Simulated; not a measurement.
# ZrO2 (Pca2_1): further runs, part 2 of 2

The steps go on from the part before.

## 3. Single point, PBE

Contents of input.yaml:

```yaml
crystal:
  lattice:
    - [5.26, 0.0, 0.0]
    - [0.0, 5.068, 0.0]
    - [0.0, 0.0, 5.077]
  atoms:
    - { symbol: Zr, position: [0.53, 0.733, 0.25] }
    - { symbol: Zr, position: [0.47, 0.267, 0.75] }
    - { symbol: Zr, position: [0.03, 0.267, 0.25] }
    - { symbol: Zr, position: [0.97, 0.733, 0.75] }
    - { symbol: O, position: [0.729, 0.463, 0.5] }
    - { symbol: O, position: [0.271, 0.537, 0.0] }
    - { symbol: O, position: [0.229, 0.537, 0.5] }
    - { symbol: O, position: [0.771, 0.463, 0.0] }
    - { symbol: O, position: [0.861, 0.932, 0.394] }
    - { symbol: O, position: [0.139, 0.068, 0.894] }
    - { symbol: O, position: [0.361, 0.068, 0.394] }
    - { symbol: O, position: [0.639, 0.932, 0.894] }
hamiltonian:
  xc: pbe
  pseudopotentials: { kind: paw }
kpoints:
  mp_grid: { grid: [5, 5, 5] }
scf:
  occupations: { method: gaussian, width: 0.015 }
output:
  forces: true
  stress: true
  eigenvalues: true
```

Potentials or basis: built-in PAW.

On the command line:

```sh
dft run input.yaml --threads 4 --pin off --max-ram 11264MiB --backend cpu --events-out ev --progress --plain --runs-dir out
```

It took 6.3 s on 4 threads of Arm Neoverse V1, shared host; peak memory 0.52 GiB.

The run converged. Its results:

| Quantity | Value |
| --- | --- |
| Free energy | -21295.7616 eV |
| Pressure | 6.2 GPa |
| Largest force | 0.236 eV/Å |
| Band gap on the k mesh | 3.89 eV, indirect (least direct gap 4.08 eV) |

Forces in eV/Å, atoms in the order of the input:
```
Zr   0.004  0.181  0.152
Zr  -0.004 -0.181  0.152
Zr   0.004 -0.181  0.152
Zr  -0.004  0.181  0.152
O    0.075 -0.001 -0.119
O   -0.075  0.001 -0.119
O    0.075  0.001 -0.119
O   -0.075 -0.001 -0.119
O    0.191  0.126 -0.033
O   -0.191 -0.126 -0.033
O    0.191 -0.126 -0.033
O   -0.191  0.126 -0.033
```

Stress tensor (GPa, compression positive):
```
6.70 0.00 0.00
0.00 5.38 0.00
0.00 0.00 6.46
```

Levels at points of the mesh, in eV from the valence-band top:
```tsv
k point	band 46	band 47	band 48	band 49	band 50	band 51
(0.00, 0.00, 0.00)	-0.30	-0.14	0.00	4.39	4.43	4.63
```

Caveat: odd divisions of the mesh miss points on the zone boundary, where band edges often lie, so the gap on the mesh can be too wide; the pressure holds a Pulay correction of +0.7 GPa for the finite cutoff.

## 4. Relaxation of cell and atoms, PBE, target pressure 5 GPa, at which the enthalpy is minimised

Edit input.yaml of step 3 so:

```diff
@@ -22,5 +22,5 @@
 kpoints:
-  mp_grid: { grid: [5, 5, 5] }
+  mp_grid: { grid: [4, 4, 4] }
 scf:
-  occupations: { method: gaussian, width: 0.015 }
+  occupations: { method: fermi_dirac, width: 0.05 }
 output:
@@ -29 +29,5 @@
   eigenvalues: true
+relax:
+  f_tol: 0.01
+  max_steps: 40
+  cell: { stress_tol: 0.05, p_target: 5.0 }
```

Potentials or basis: built-in PAW.

On the command line:

```sh
dft run input.yaml --threads 4 --pin off --max-ram 11264MiB --backend cpu --events-out ev --progress --plain --runs-dir out
```

What it wrote:

```text
Warning: RAYON_NUM_THREADS=4 ignored (pool sized by the plan → 4); use --threads N
Engine: dft, aarch64-unknown-linux-gnu
Pseudopotentials: kind: paw
Pseudopotential: Zr, paw, valence charge 12, recommended cutoff 420 eV (normal), Zr.paw
Pseudopotential: O, paw, valence charge 6, recommended cutoff 420 eV (normal), O.paw
Functional definition: PBE
  parameter kappa = 0.804
  parameter beta = 0.06672455060314922
  exchange = pbe_x(kappa = kappa, mu = beta*pi^2/3)
  correlation = pbe_c(beta = beta)
Crystal: 12 atoms, lattice volume = 135.341 Å³
Basis set: ecut = 420 eV, 2629 PW (Γ), exchange–correlation on 72×72×72 points (8 copies of the dense FFT grid, shifted against one another)
[... 137 lines left out ...]
--- Relaxed structure (6 steps of the walk, 6 accepted, 1 SCFs on fresh bases) ---
  F+E_penalty+E_count = -21295.79302938 eV   max|allowed force component| = 9.765e-4 eV/Å   (the final SCF, on the basis selected at the relaxed cell)
  cell:  # Å, volume = 135.6875 Å³
    - [5.273957573321761, 0.0, 0.0]
    - [0.0, 5.061200106376827, 0.0]
    - [0.0, 0.0, 5.083345344429171]
  atoms:
    - { symbol: Zr, position: [0.5311180416624243, 0.7328881394939601, 0.2531875029571486] }
    - { symbol: Zr, position: [0.46888195833757557, 0.2671118605060399, 0.7531875029571485] }
    - { symbol: Zr, position: [0.031118041662424347, 0.2671118605060399, 0.2531875029571486] }
    - { symbol: Zr, position: [0.9688819583375755, 0.7328881394939601, 0.7531875029571485] }
    - { symbol: O, position: [0.7321143913073561, 0.4610848206696125, 0.5009404041977475] }
    - { symbol: O, position: [0.2678856086926437, 0.5389151793303875, 0.0009404041977475958] }
    - { symbol: O, position: [0.2321143913073562, 0.5389151793303875, 0.5009404041977475] }
    - { symbol: O, position: [0.7678856086926437, 0.4610848206696125, 0.0009404041977475958] }
    - { symbol: O, position: [0.868217631793441, 0.9291918993619571, 0.3898720928451038] }
    - { symbol: O, position: [0.13178236820655878, 0.07080810063804259, 0.8898720928451038] }
    - { symbol: O, position: [0.36821763179344114, 0.07080810063804259, 0.3898720928451038] }
    - { symbol: O, position: [0.6317823682065589, 0.9291918993619571, 0.8898720928451038] }
```

It took 32 s on 4 threads of Arm Neoverse V2, shared host; peak memory 0.55 GiB.

Results:

* Free energy: -21295.7930 eV
* Relaxed volume: 11.31 Å³/atom
* Relaxed cell: a = 5.274 Å, b = 5.061 Å, c = 5.083 Å, α = 90.00°, β = 90.00°, γ = 90.00°
* Space group after relaxing (to 0.05 Å): Pca2_1 (No. 29)
* Energy change on relaxing (the enthalpy is what falls): -2.7 meV/atom
* Ionic steps: 7
* Pressure after relaxing: 5.0 GPa
* Band gap on the k mesh: 3.89 eV, indirect (least direct gap 4.00 eV)

Step by step:
```csv
step,energy change (eV),largest force (eV/Å),volume (Å³)
1,0.0000,0.2358,135.34
2,-0.0355,0.1128,136.11
3,-0.0366,0.0740,136.02
4,-0.0337,0.0904,135.85
5,-0.0289,0.0171,135.63
6,-0.0304,0.0010,135.69
7,-0.0318,0.0010,135.69
```

Final structure:
```
CELL_PARAMETERS angstrom
5.27396 0.00000 0.00000
0.00000 5.06120 0.00000
0.00000 0.00000 5.08335
ATOMIC_POSITIONS crystal
Zr 0.53112 0.73289 0.25319
Zr 0.46888 0.26711 0.75319
Zr 0.03112 0.26711 0.25319
Zr 0.96888 0.73289 0.75319
O 0.73211 0.46108 0.50094
O 0.26789 0.53892 0.00094
O 0.23211 0.53892 0.50094
O 0.76789 0.46108 0.00094
O 0.86822 0.92919 0.38987
O 0.13178 0.07081 0.88987
O 0.36822 0.07081 0.38987
O 0.63178 0.92919 0.88987
```

Caveat: the plane-wave basis is chosen anew once the cell has moved, so the energies of steps on either side of that aren't comparable; the pressure holds a Pulay correction of +0.7 GPa for the finite cutoff. Expect the measured gap to be larger: semilocal functionals such as PBE lack the derivative discontinuity.

## 5. The runs side by side

```tsv
task	level	cell	k mesh	smearing	target pressure (GPa)	gap on the mesh (eV)	pressure (GPa)
relaxation of cell and atoms	BLYP+D4	relaxed	5 × 5 × 5	fermi-dirac 0.05 eV	-	3.91	0.0
single point	PBE	as given	5 × 5 × 5	gaussian 0.015 eV	-	3.89	6.2
relaxation of cell and atoms	PBE	relaxed to 5 GPa	4 × 4 × 4	fermi-dirac 0.05 eV	5	3.89	5.0
```

Alike in all rows: potentials or basis built-in PAW; no spin polarisation; cutoff (eV) 420.

Caveats: odd divisions of the mesh miss points on the zone boundary, where band edges often lie, so the gap on the mesh can be too wide (some runs); the plane-wave basis is chosen anew once the cell has moved, so the energies of steps on either side of that aren't comparable (some runs); the PAW data sets come from PBE, with cores solved anew for the run's functional, which leaves a small shift of forces and pressure (some runs).

Absolute energies hang on the potentials; compare differences alone.
